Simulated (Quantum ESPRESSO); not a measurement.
# BaH2 (P6_3/mmc) in Quantum ESPRESSO: equation of state

How stiff is BaH2 in PBEsol, and what volume does it want? The cell is scaled to several volumes.

All numbers are computed with Quantum ESPRESSO 7.5; they aren't measurements. Logs are shortened: lines on timing, memory, paths and dates and some standing lists are left out, and cuts for length are marked.

### 1 Starting point

It takes space group P6_3/mmc (No. 194, hexagonal). The conventional cell has a = 4.462 Å, b = 4.462 Å, c = 6.055 Å, α = 90.00°, β = 90.00°, γ = 120.00°. Ba (site symmetry -6m2) has 3 H at 2.58 Å as nearest neighbours. H (site symmetry -3m) is surrounded by 6 Ba at 2.99 Å and 8 H at 2.99 to 3.03 Å. H (site symmetry -6m2) is surrounded by 3 Ba at 2.58 Å.

The cell comes from a database or a generator and needn't be the stable form of this composition.

### 2 Single point, PBEsol, 16.36 Å³/atom

pw.in

```
&CONTROL
  calculation = 'scf'
  prefix = 'pwscf'
  outdir = './tmp'
  pseudo_dir = './pseudo'
  tstress = .true.
  disk_io = 'nowf'
/
&SYSTEM
  ibrav = 0
  nat = 6
  ntyp = 2
  ecutwfc = 45
  ecutrho = 360
  nbnd = 19
  occupations = 'smearing'
  smearing = 'fd'
  degauss = 0.00367493
/
&ELECTRONS
  conv_thr = 1.2d-09
  electron_maxstep = 120
  mixing_beta = 0.5
/
ATOMIC_SPECIES
Ba   137.3270 ba_pbesol_v1.uspp.F.UPF
H      1.0080 h_pbesol_v1.4.uspp.F.UPF
CELL_PARAMETERS angstrom
   4.3709377580    0.0000000000    0.0000000000
  -2.1854688790    3.7853431368    0.0000000000
   0.0000000000    0.0000000000    5.9316805054
ATOMIC_POSITIONS crystal
Ba     0.3333333333    0.6666666667    0.2500000000
Ba     0.6666666667    0.3333333333    0.7500000000
H      0.0000000000    0.0000000000    0.0000000000
H      0.0000000000    0.0000000000    0.5000000000
H      0.6666666667    0.3333333333    0.2500000000
H      0.3333333333    0.6666666667    0.7500000000
K_POINTS automatic
7 7 5 0 0 0
```

Potentials or basis: GBRV 1.5 PBEsol.

The run is started by

```sh
> OMP_NUM_THREADS=1 mpirun -n 2 pw.x -nk 2 -in pw.in > pw.out
```

pw.out:

```text
This program is part of the open-source Quantum ESPRESSO suite
     for quantum simulation of materials; please cite
[... 13 lines left out ...]
     --------------------
     sticks:   dense  smooth     PW     G-vecs:    dense   smooth      PW
     Sum        1675     847    253                76177    27053    4189

     Using Slab Decomposition

     bravais-lattice index     =            0
     lattice parameter (alat)  =       8.2599  a.u.
     unit-cell volume          =     662.2992 (a.u.)^3
     number of atoms/cell      =            6
     number of atomic types    =            2
     number of electrons       =        24.00
     number of Kohn-Sham states=           19
     kinetic-energy cutoff     =      45.0000  Ry
     charge density cutoff     =     360.0000  Ry
     scf convergence threshold =      1.2E-09
     mixing beta               =       0.5000
     number of iterations used =            8  plain     mixing
     Exchange-correlation= SLA  PW   PSX  PSC
                           (   1   4  10   8   0   0   0)

     celldm(1)=   8.259875  celldm(2)=   0.000000  celldm(3)=   0.000000
     celldm(4)=   0.000000  celldm(5)=   0.000000  celldm(6)=   0.000000

     crystal axes: (cart. coord. in units of alat)
               a(1) = (   1.000000   0.000000   0.000000 )
               a(2) = (  -0.500000   0.866025   0.000000 )
               a(3) = (   0.000000   0.000000   1.357073 )

     reciprocal axes: (cart. coord. in units 2 pi/alat)
               b(1) = (  1.000000  0.577350 -0.000000 )
               b(2) = (  0.000000  1.154701  0.000000 )
               b(3) = (  0.000000 -0.000000  0.736880 )

     PseudoPot. # 1 for Ba read from file:
     ba_pbesol_v1.uspp.F.UPF
     Pseudo is Ultrasoft + core correction, Zval = 10.0
     Generated by new atomic code, or converted to UPF format
     Using radial grid of  907 points,  7 beta functions with:
                l(1) =   0
                l(2) =   0
                l(3) =   1
                l(4) =   1
                l(5) =   2
                l(6) =   2
                l(7) =   3
     Q(r) pseudized with  6 coefficients,  rinner =    1.700   1.700   1.700
                                                       1.700   1.700   1.700
                                                       1.700

     PseudoPot. # 2 for H  read from file:
     h_pbesol_v1.4.uspp.F.UPF
     Pseudo is Ultrasoft, Zval =  1.0
     Generated by new atomic code, or converted to UPF format
     Using radial grid of  615 points,  2 beta functions with:
                l(1) =   0
                l(2) =   0
     Q(r) pseudized with  8 coefficients,  rinner =    0.700

     atomic species   valence    mass     pseudopotential
     Ba               10.00   137.32700     Ba( 1.00)
     H                 1.00     1.00800     H ( 1.00)

     24 Sym. Ops., with inversion, found (12 have fractional translation)

   Cartesian axes

     site n.     atom                  positions (alat units)
         1        Ba     tau(   1) = (  -0.0000000   0.5773503   0.3392682  )
         2        Ba     tau(   2) = (   0.5000000   0.2886751   1.0178046  )
         3        H      tau(   3) = (   0.0000000   0.0000000   0.0000000  )
         4        H      tau(   4) = (   0.0000000   0.0000000   0.6785364  )
         5        H      tau(   5) = (   0.5000000   0.2886751   0.3392682  )
         6        H      tau(   6) = (  -0.0000000   0.5773503   1.0178046  )

     number of k points=    24  Fermi-Dirac smearing, width (Ry)=  0.0037
                       cart. coord. in units 2pi/alat
        k(    1) = (   0.0000000   0.0000000   0.0000000), wk =   0.0081633
        k(    2) = (   0.0000000   0.0000000   0.1473760), wk =   0.0163265
        k(    3) = (   0.0000000   0.0000000   0.2947521), wk =   0.0163265
        k(    4) = (   0.0000000   0.1649572   0.0000000), wk =   0.0489796
        k(    5) = (   0.0000000   0.1649572   0.1473760), wk =   0.0979592
        k(    6) = (   0.0000000   0.1649572   0.2947521), wk =   0.0979592
        k(    7) = (   0.0000000   0.3299144   0.0000000), wk =   0.0489796
        k(    8) = (   0.0000000   0.3299144   0.1473760), wk =   0.0979592
        k(    9) = (   0.0000000   0.3299144   0.2947521), wk =   0.0979592
        k(   10) = (   0.0000000   0.4948717   0.0000000), wk =   0.0489796
        k(   11) = (   0.0000000   0.4948717   0.1473760), wk =   0.0979592
        k(   12) = (   0.0000000   0.4948717   0.2947521), wk =   0.0979592
        k(   13) = (   0.1428571   0.2474358   0.0000000), wk =   0.0489796
        k(   14) = (   0.1428571   0.2474358   0.1473760), wk =   0.0979592
        k(   15) = (   0.1428571   0.2474358   0.2947521), wk =   0.0979592
        k(   16) = (   0.1428571   0.4123930   0.0000000), wk =   0.0979592
        k(   17) = (   0.1428571   0.4123930   0.1473760), wk =   0.1959184
        k(   18) = (   0.1428571   0.4123930   0.2947521), wk =   0.1959184
[... 116 lines left out ...]

   -20.0685 -19.9018  -5.9229  -5.1800  -5.1166  -5.0928  -4.8406  -4.7883
     2.9814   4.0056   5.9341   6.0947   9.5942  10.1315  10.2958  10.3989
    10.4014  11.0790  11.7896

          k = 0.0000 0.1650 0.2948 (  3371 PWs)   bands (ev):

   -20.0177 -19.9540  -5.7128  -5.4099  -5.0354  -5.0333  -4.9279  -4.8860
     3.5108   3.9757   5.7643   5.9798   9.5531   9.8708   9.9580  10.0574
    10.3829  11.1231  12.1937

          k = 0.0000 0.3299 0.0000 (  3371 PWs)   bands (ev):

   -20.0428 -19.8902  -5.8168  -5.5050  -5.2376  -5.2104  -4.9182  -4.8131
     3.6257   4.3092   5.2921   5.5955   9.7033  10.0188  10.2817  10.8531
    11.8323  11.8730  13.0154

          k = 0.0000 0.3299 0.1474 (  3369 PWs)   bands (ev):

   -20.0283 -19.9049  -5.8670  -5.4530  -5.2856  -5.1993  -4.8560  -4.8482
     3.7660   4.4308   5.3110   5.4668   9.7673   9.8398  10.3910  10.9896
    11.4269  11.5997  12.1622

          k = 0.0000 0.3299 0.2948 (  3386 PWs)   bands (ev):

   -19.9904 -19.9433  -5.8458  -5.6820  -5.0969  -5.0581  -4.9658  -4.8742
     4.1264   4.4909   5.2519   5.4085   9.5130   9.9871  10.0366  10.5426
    11.3092  11.7339  12.2056

          k = 0.0000 0.4949 0.0000 (  3372 PWs)   bands (ev):

   -19.9958 -19.9078  -5.7290  -5.6048  -5.3817  -5.3024  -5.0998  -4.8239
     4.0985   4.5268   5.1943   5.2182   9.4025  10.5250  10.6805  12.1273
    12.2945  12.4580  12.9486

          k = 0.0000 0.4949 0.1474 (  3380 PWs)   bands (ev):

   -19.9872 -19.9161  -5.9046  -5.6189  -5.3250  -5.2596  -4.9489  -4.8729
     4.1822   4.5117   5.2159   5.3643   9.6293   9.9706  10.4989  11.1993
    12.1801  12.5989  13.0727

          k = 0.0000 0.4949 0.2948 (  3385 PWs)   bands (ev):

   -19.9651 -19.9379  -5.9761  -5.8677  -5.1451  -5.0375  -4.9975  -4.8881
     4.3438   4.4726   5.3963   5.5102   9.2587   9.4579  10.2691  11.2080
    11.8737  12.7999  12.9020

          k = 0.1429 0.2474 0.0000 (  3363 PWs)   bands (ev):

   -20.0562 -19.8869  -5.8724  -5.3584  -5.3269  -5.0785  -4.8727  -4.8350
     3.4011   4.2471   5.4173   5.7346   9.8553   9.9332  10.2371  10.5981
    11.3977  11.7921  12.5318

          k = 0.1429 0.2474 0.1474 (  3367 PWs)   bands (ev):

   -20.0402 -19.9033  -5.8709  -5.3780  -5.2503  -5.1704  -4.8773  -4.8134
     3.5737   4.3601   5.4663   5.5361   9.7083   9.8592  10.3279  10.8973
    11.0998  11.5993  12.2451

          k = 0.1429 0.2474 0.2948 (  3376 PWs)   bands (ev):

   -19.9983 -19.9460  -5.7961  -5.6049  -5.1129  -5.0395  -4.9792  -4.8541
     4.0032   4.4113   5.3272   5.4689   9.5195   9.7852  10.2127  10.3352
    11.4209  11.4754  11.9625

          k = 0.1429 0.4124 0.0000 (  3372 PWs)   bands (ev):

   -20.0082 -19.9019  -5.6660  -5.6103  -5.4248  -5.2420  -5.0445  -4.8729
     4.2137   4.5378   5.0107   5.2566   9.6204  10.2019  10.3979  11.8398
    12.1818  12.5614  12.5684

          k = 0.1429 0.4124 0.1474 (  3373 PWs)   bands (ev):

   -19.9980 -19.9120  -5.8406  -5.6005  -5.3360  -5.2472  -4.9396  -4.8897
     4.3008   4.6755   5.0324   5.2440   9.4498   9.8332  10.5337  11.4591
    11.9602  12.0948  12.7076

          k = 0.1429 0.4124 0.2948 (  3378 PWs)   bands (ev):

   -19.9713 -19.9385  -5.9063  -5.8040  -5.2312  -5.0785  -4.9790  -4.8441
     4.5240   4.7614   5.1312   5.2772   9.0530   9.3150  10.3707  10.9130
    12.1729  12.4338  12.8236

          k = 0.1429 0.5774 0.0000 (  3374 PWs)   bands (ev):

   -19.9774 -19.9180  -5.7251  -5.5157  -5.3987  -5.3725  -5.1789  -4.8885
     4.3289   4.6865   5.0536   5.1536   9.5372  10.6320  10.6941  12.0275
    12.4853  12.5084  13.1028

          k = 0.1429 0.5774 0.1474 (  3387 PWs)   bands (ev):

   -19.9715 -19.9235  -5.8701  -5.6383  -5.4287  -5.1986  -5.0044  -4.9241
     4.4257   4.6367   5.2198   5.2320   9.3758   9.8761  10.5360  11.6536
    12.2659  12.9694  12.9980

          k = 0.1429 0.5774 0.2948 (  3371 PWs)   bands (ev):

   -19.9564 -19.9380  -5.9611  -5.8780  -5.2864  -5.1109  -4.9510  -4.8526
     4.5765   4.6201   5.4091   5.4642   8.8776   8.9600  10.5389  11.2885
    12.5251  12.8188  12.8296

          k = 0.2857 0.4949 0.0000 (  3393 PWs)   bands (ev):

   -19.9667 -19.9251  -5.6538  -5.4832  -5.4653  -5.3637  -5.2239  -4.9630
     4.7773   4.8068   4.8204   4.9723   9.8457  10.2996  10.7716  12.0351
    12.1851  12.1947  12.7702

          k = 0.2857 0.4949 0.1474 (  3380 PWs)   bands (ev):

   -19.9625 -19.9288  -5.7566  -5.6904  -5.5162  -5.1512  -5.0283  -4.9943
     4.8419   4.8923   4.9337   5.0463   9.2866   9.5322  10.7295  12.0143
    12.1834  12.8187  12.8440

          k = 0.2857 0.4949 0.2948 (  3381 PWs)   bands (ev):

   -19.9517 -19.9389  -5.9001  -5.8634  -5.4000  -5.2056  -4.8999  -4.8421
     4.9192   4.9604   5.2243   5.2551   8.5553   8.6347  10.7433  11.3010
    12.2177  12.2790  13.6604

     the Fermi energy is     7.6164 ev

!    total energy              =    -145.17231021 Ry
     estimated scf accuracy    <          6.7E-10 Ry
     smearing contrib. (-TS)   =      -0.00000000 Ry
     internal energy E=F+TS    =    -145.17231021 Ry

     The total energy is F=E-TS. E is the sum of the following terms:
     one-electron contribution =      -6.90520592 Ry
     hartree contribution      =      12.14318320 Ry
     xc contribution           =     -57.99521192 Ry
     ewald contribution        =     -92.41507557 Ry

     convergence has been achieved in   8 iterations

     Computing stress (Cartesian axis) and pressure

     negative rho (up, down):  1.765E-01 0.000E+00
          total   stress  (Ry/bohr**3)                   (kbar)     P=       -0.16
   0.00002520  -0.00000000   0.00000000            3.71       -0.00        0.00
   0.00000000   0.00002520   0.00000000            0.00        3.71        0.00
   0.00000000   0.00000000  -0.00005375            0.00        0.00       -7.91

=------------------------------------------------------------------------------=
   JOB DONE.
=------------------------------------------------------------------------------=
```

It took 30 s on 2 MPI ranks of Intel Xeon at 2.70GHz, shared host; peak memory 0.64 GiB.

Results:

* Free energy: -1975.1699 eV
* Pressure: 0.0 GPa
* Band gap on the k mesh: 1.79 eV, indirect (least direct gap 2.63 eV)

Caveat: spin-orbit coupling is left out, which moves the levels of the heavy elements; an odd mesh through Γ misses points on the zone boundary, where band edges often lie.

### 3 Single point, PBEsol, 16.71 Å³/atom

Edit pw.in of step 2 so:

```diff
@@ -28,5 +28,5 @@
 CELL_PARAMETERS angstrom
-   4.3709377580    0.0000000000    0.0000000000
-  -2.1854688790    3.7853431368    0.0000000000
-   0.0000000000    0.0000000000    5.9316805054
+   4.4017200240    0.0000000000    0.0000000000
+  -2.2008600120    3.8120013612    0.0000000000
+   0.0000000000    0.0000000000    5.9734542796
 ATOMIC_POSITIONS crystal
```

Potentials or basis: GBRV 1.5 PBEsol.

The run is started by

```sh
> OMP_NUM_THREADS=1 mpirun -n 2 pw.x -nk 2 -in pw.in > pw.out
```

It took 24 s on 2 MPI ranks of Intel Xeon at 2.70GHz, shared host; peak memory 0.66 GiB.

It converged, with:

```
Free energy            : -1975.1649 eV
Pressure               : -0.8 GPa
Band gap on the k mesh : 1.78 eV, indirect (least direct gap 2.62 eV)
```

Caveat: spin-orbit coupling is left out, which moves the levels of the heavy elements; an odd mesh through Γ misses points on the zone boundary, where band edges often lie.

### 4 Single point, PBEsol, 17.05 Å³/atom

Edit pw.in of step 3 so:

```diff
@@ -28,5 +28,5 @@
 CELL_PARAMETERS angstrom
-   4.4017200240    0.0000000000    0.0000000000
-  -2.2008600120    3.8120013612    0.0000000000
-   0.0000000000    0.0000000000    5.9734542796
+   4.4320776731    0.0000000000    0.0000000000
+  -2.2160388366    3.8382918565    0.0000000000
+   0.0000000000    0.0000000000    6.0146518179
 ATOMIC_POSITIONS crystal
```

The run is started by

```sh
> OMP_NUM_THREADS=1 mpirun -n 2 pw.x -nk 2 -in pw.in > pw.out
```

Run time: 21 s. Hardware: 2 MPI ranks of Intel Xeon at 2.70GHz, shared host; peak memory 0.66 GiB.

The run converged. Its results:

| Quantity | Value |
| --- | --- |
| Free energy | -1975.1504 eV |
| Pressure | -1.5 GPa |
| Band gap on the k mesh | 1.77 eV, indirect (least direct gap 2.62 eV) |

Caveat: spin-orbit coupling is left out, which moves the levels of the heavy elements; an odd mesh through Γ misses points on the zone boundary, where band edges often lie.

### 5 Single point, PBEsol, 17.40 Å³/atom

Edit pw.in of step 4 so:

```diff
@@ -28,5 +28,5 @@
 CELL_PARAMETERS angstrom
-   4.4320776731    0.0000000000    0.0000000000
-  -2.2160388366    3.8382918565    0.0000000000
-   0.0000000000    0.0000000000    6.0146518179
+   4.4620250523    0.0000000000    0.0000000000
+  -2.2310125262    3.8642270477    0.0000000000
+   0.0000000000    0.0000000000    6.0552925900
 ATOMIC_POSITIONS crystal
```

The run is started by

```sh
> OMP_NUM_THREADS=1 mpirun -n 2 pw.x -nk 2 -in pw.in > pw.out
```

Run time: 35 s. Hardware: 2 MPI ranks of Intel Xeon at 2.70GHz, shared host; peak memory 0.68 GiB.

The run converged. Its results:

| Item | Value |
| --- | --- |
| Free energy | -1975.1272 eV |
| Pressure | -2.1 GPa |
| Band gap on the k mesh | 1.75 eV, indirect (least direct gap 2.62 eV) |

Caveat: spin-orbit coupling is left out, which moves the levels of the heavy elements; an odd mesh through Γ misses points on the zone boundary, where band edges often lie.

### 6 Single point, PBEsol, 17.75 Å³/atom

Edit pw.in of step 5 so:

```diff
@@ -28,5 +28,5 @@
 CELL_PARAMETERS angstrom
-   4.4620250523    0.0000000000    0.0000000000
-  -2.2310125262    3.8642270477    0.0000000000
-   0.0000000000    0.0000000000    6.0552925900
+   4.4915757483    0.0000000000    0.0000000000
+  -2.2457878742    3.8898187011    0.0000000000
+   0.0000000000    0.0000000000    6.0953950341
 ATOMIC_POSITIONS crystal
```

Potentials or basis: GBRV 1.5 PBEsol.

The run is started by

```sh
> OMP_NUM_THREADS=1 mpirun -n 2 pw.x -nk 2 -in pw.in > pw.out
```

Run time: 27 s. Hardware: 2 MPI ranks of Intel Xeon at 2.70GHz, shared host; peak memory 0.68 GiB.

The run converged. Its results:

- Free energy: -1975.0964 eV
- Pressure: -2.7 GPa
- Band gap on the k mesh: 1.74 eV, indirect (least direct gap 2.62 eV)

Caveat: spin-orbit coupling is left out, which moves the levels of the heavy elements; an odd mesh through Γ misses points on the zone boundary, where band edges often lie.

### 7 Single point, PBEsol, 18.10 Å³/atom

Edit pw.in of step 6 so:

```diff
@@ -28,5 +28,5 @@
 CELL_PARAMETERS angstrom
-   4.4915757483    0.0000000000    0.0000000000
-  -2.2457878742    3.8898187011    0.0000000000
-   0.0000000000    0.0000000000    6.0953950341
+   4.5207426418    0.0000000000    0.0000000000
+  -2.2603713210    3.9150779719    0.0000000000
+   0.0000000000    0.0000000000    6.1349766304
 ATOMIC_POSITIONS crystal
```

The run is started by

```sh
> OMP_NUM_THREADS=1 mpirun -n 2 pw.x -nk 2 -in pw.in > pw.out
```

It took 22 s on 2 MPI ranks of Intel Xeon at 2.70GHz, shared host; peak memory 0.7 GiB.

It converged, with:

```
Free energy            : -1975.0585 eV
Pressure               : -3.2 GPa
Band gap on the k mesh : 1.73 eV, indirect (least direct gap 2.61 eV)
```

Caveat: spin-orbit coupling is left out, which moves the levels of the heavy elements; an odd mesh through Γ misses points on the zone boundary, where band edges often lie.

### 8 Single point, PBEsol, 18.45 Å³/atom

Edit pw.in of step 7 so:

```diff
@@ -28,5 +28,5 @@
 CELL_PARAMETERS angstrom
-   4.5207426418    0.0000000000    0.0000000000
-  -2.2603713210    3.9150779719    0.0000000000
-   0.0000000000    0.0000000000    6.1349766304
+   4.5495379573    0.0000000000    0.0000000000
+  -2.2747689787    3.9400154466    0.0000000000
+   0.0000000000    0.0000000000    6.1740539683
 ATOMIC_POSITIONS crystal
```

The run is started by

```sh
> OMP_NUM_THREADS=1 mpirun -n 2 pw.x -nk 2 -in pw.in > pw.out
```

Run time: 31 s. Hardware: 2 MPI ranks of Intel Xeon at 2.70GHz, shared host; peak memory 0.7 GiB.

The run converged. Its results:

```yaml
Free_energy: -1975.0142 eV
Pressure: -3.6 GPa
Band_gap_on_the_k_mesh: 1.72 eV, indirect (least direct gap 2.61 eV)
```

Caveat: spin-orbit coupling is left out, which moves the levels of the heavy elements; an odd mesh through Γ misses points on the zone boundary, where band edges often lie.

### 9 Equation of state, PBEsol

Potentials or basis: GBRV 1.5 PBEsol.

This step only gathers the single runs of the series.

Results:

- Equilibrium volume: 16.36 Å³/atom (rough: see the caveat)
- Bulk modulus at fixed shape and positions: 38 GPa (rough)

Energy against volume, from the lowest point:
```tsv
volume (Å³/atom)	energy (meV/atom)
16.357	0.00
16.705	0.84
17.053	3.26
17.401	7.11
17.749	12.26
18.097	18.57
18.445	25.95
```

Caveat: the minimum lies near or beyond the end of the volumes run; the cell was scaled at fixed shape and fractional positions, which overstates the stiffness of a crystal with free parameters, most of all of layers and chains. The run has no spin-orbit coupling, so splittings on Ba are missing.
